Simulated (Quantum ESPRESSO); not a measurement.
## P2W in Quantum ESPRESSO: tuning mixing beta

Input of the first run (mixing beta 0.05); the others differ in this setting and in those tied to it:

The input pw.in:

```
&CONTROL
  calculation = 'scf'
  prefix = 'pwscf'
  outdir = './tmp'
  pseudo_dir = './pseudo'
  tprnfor = .true.
  tstress = .true.
  disk_io = 'nowf'
/
&SYSTEM
  ibrav = 0
  nat = 6
  ntyp = 2
  ecutwfc = 70
  nbnd = 33
  occupations = 'smearing'
  smearing = 'mv'
  degauss = 0.00999582
/
&ELECTRONS
  conv_thr = 1.2d-09
  electron_maxstep = 80
  mixing_beta = 0.05
/
ATOMIC_SPECIES
W    183.8400 W.upf
P     30.9738 P.upf
CELL_PARAMETERS angstrom
   4.2500000000   -1.5840000000    0.0000000000
   4.2500000000    1.5840000000    0.0000000000
  -3.6613405039    0.0000000000    6.5065921737
ATOMIC_POSITIONS crystal
W      0.1582000000    0.1582000000    0.7065000000
W      0.8418000000    0.8418000000    0.2935000000
P      0.4012000000    0.4012000000    0.6032000000
P      0.5988000000    0.5988000000    0.3968000000
P      0.8620000000    0.8620000000    0.9759000000
P      0.1380000000    0.1380000000    0.0241000000
K_POINTS automatic
9 9 4 0 0 0
```

Potentials or basis: PseudoDojo 0.4.1 SR LDA standard.

Launch:

```bash
$ OMP_NUM_THREADS=1 mpirun -n 8 pw.x -nk 4 -in pw.in > pw.out
```

Hardware: 8 MPI ranks on Arm Neoverse N1.

```csv
mixing beta,energy less the last converged row (meV/atom),SCF cycles,wall time (s)
0.05,0.00,20,200
0.1,0.00,18,180
0.2,0.00,13,140
0.3,0.00,12,130
0.5,0.00,10,120
0.7,0.00,10,120
0.9,0.00,11,130
```

Fastest here: 0.5 (120 s), level within noise with 0.3, 0.7, 0.9; slowest of those that converged: 0.05 (200 s). These are single runs, one after another on one machine, so differences under about a fifth mean little.

The run has no spin-orbit coupling, so splittings on W are missing.

The version of Quantum ESPRESSO was 7.5.
